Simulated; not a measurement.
**BaIF: energy from the work of forces and stress**

```xyz
6
Lattice="4.6540 0.0000 0.0000 0.0000 4.6540 0.0000 0.0000 0.0000 7.9620" Properties=species:S:1:pos:R:3 pbc="T T T"
Ba    2.3270    0.0000    1.3567
Ba    0.0000    2.3270    6.6053
I     2.3270    0.0000    5.1928
I     0.0000    2.3270    2.7692
F     0.0000    0.0000    0.0000
F     2.3270    2.3270    0.0000
```

All numbers below come from an electronic-structure code, DFT PBE, scalar-relativistic, plane waves, PAW.

Cutoff 420 eV; k points 6×6×4 on the computed 6-atom cell (Γ-centred); Gaussian smearing, width 0.02 eV; no spin polarisation.

At the start the stress (GPa, compression positive, xx yy zz yz xz xy) is 1.20 1.20 1.34 0.00 0.00 0.00 and the forces (eV/Å) are Ba1 (0.00, 0.00, 0.02); Ba2 (0.00, 0.00, -0.02); I3 (0.00, 0.00, -0.07); I4 (0.00, 0.00, 0.07); F5 (0.00, 0.00, 0.00); F6 (0.00, 0.00, 0.00). Each variant moves atoms by u and then strains the cell by ε, so an atom ends at (r + u)(1 + ε); shears are tensor components, each standing twice in ε. The starting volume is 172.45 Å³.

Variant 1: strain (xx yy zz yz xz xy, %) 1.49 1.49 -4.51 0.00 0.00 0.00, moves (Å) Ba1 (0.000, 0.000, -0.232); Ba2 (0.000, 0.000, 0.232); I3 (0.000, 0.000, 0.365); I4 (0.000, 0.000, -0.365). There the stress is 5.16 5.16 7.02 0.00 0.00 0.00 GPa and the forces (eV/Å) are Ba1 (0.00, 0.00, 1.17); Ba2 (0.00, 0.00, -1.17); I3 (0.00, 0.00, -1.22); I4 (0.00, 0.00, 1.22); F5 (0.00, 0.00, 0.00); F6 (0.00, 0.00, 0.00).

Variant 2: strain (xx yy zz yz xz xy, %) -0.31 -0.31 -1.79 0.00 0.00 1.00, moves (Å) Ba1 (0.057, -0.057, 0.022); Ba2 (0.057, -0.057, -0.022); I3 (-0.041, 0.041, 0.009); I4 (-0.041, 0.041, -0.009); F5 (-0.016, 0.016, 0.000); F6 (-0.016, 0.016, 0.000). There the stress is 2.34 2.34 2.36 0.00 0.00 -0.69 GPa and the forces (eV/Å) are Ba1 (-0.30, 0.30, -0.04); Ba2 (-0.30, 0.30, 0.04); I3 (0.19, -0.19, -0.18); I4 (0.19, -0.19, 0.18); F5 (0.11, -0.11, 0.00); F6 (0.11, -0.11, 0.00).

Variant 3: no strain, moves (Å) I4 (0.000, 0.000, 0.225). There the stress is 0.97 0.97 1.25 0.00 0.00 0.00 GPa and the forces (eV/Å) are Ba1 (0.00, 0.00, 0.17); Ba2 (0.00, 0.00, -0.08); I3 (0.00, 0.00, 0.09); I4 (0.00, 0.00, -0.52); F5 (0.00, 0.00, 0.17); F6 (0.00, 0.00, 0.17).

Variant 4: strain (xx yy zz yz xz xy, %) -2.33 -2.33 3.67 0.00 0.00 0.00, moves (Å) Ba1 (0.000, 0.000, 0.201); Ba2 (0.000, 0.000, -0.201); I3 (0.000, 0.000, 0.165); I4 (0.000, 0.000, -0.165). There the stress is 3.30 3.30 -0.21 0.00 0.00 0.00 GPa and the forces (eV/Å) are Ba1 (0.00, 0.00, -1.35); Ba2 (0.00, 0.00, 1.35); I3 (0.00, 0.00, -0.82); I4 (0.00, 0.00, 0.82); F5 (0.00, 0.00, 0.00); F6 (0.00, 0.00, 0.00).

Q: Estimate each change of free energy from forces and stresses by the trapezoid rule along the path (r + tu)(1 + tε), t from 0 to 1, and compare with the computed change.

A: The derivative of the energy along the path is −F·u(1 + tε) for the atoms and −V σ(1 + tε)⁻¹ : ε for the cell, with F, σ and V taken at t (σ positive in compression; 1 eV/Å³ = 160.2 GPa). Averaging t = 0 and t = 1 gives, in meV per atom:
| variant | work on atoms | work on cell | sum | computed |
| --- | --- | --- | --- | --- |
| 1 | 119.0 | 18.1 | 137.1 | 116.9 |
| 2 | 9.1 | 9.1 | 18.2 | 17.3 |
| 3 | 8.5 | 0.0 | 8.5 | 8.2 |
| 4 | 71.3 | 15.2 | 86.5 | 81.8 |

The rule is exact for a quadratic energy surface and overshoots a term ct³ by c/2, so the difference between the last two columns measures the net anharmonic part along the path (terms of opposite sign can cancel, and the finite basis adds a little): 4 to 17 % here. The largest difference belongs to a path far outside the harmonic range.

Run times: 5 timed runs behind this (PBE single point; inputs of 6 atoms) needed 16 to 24 s of wall time each (median 16 s), on one thread (processor not recorded). The program was a development build.
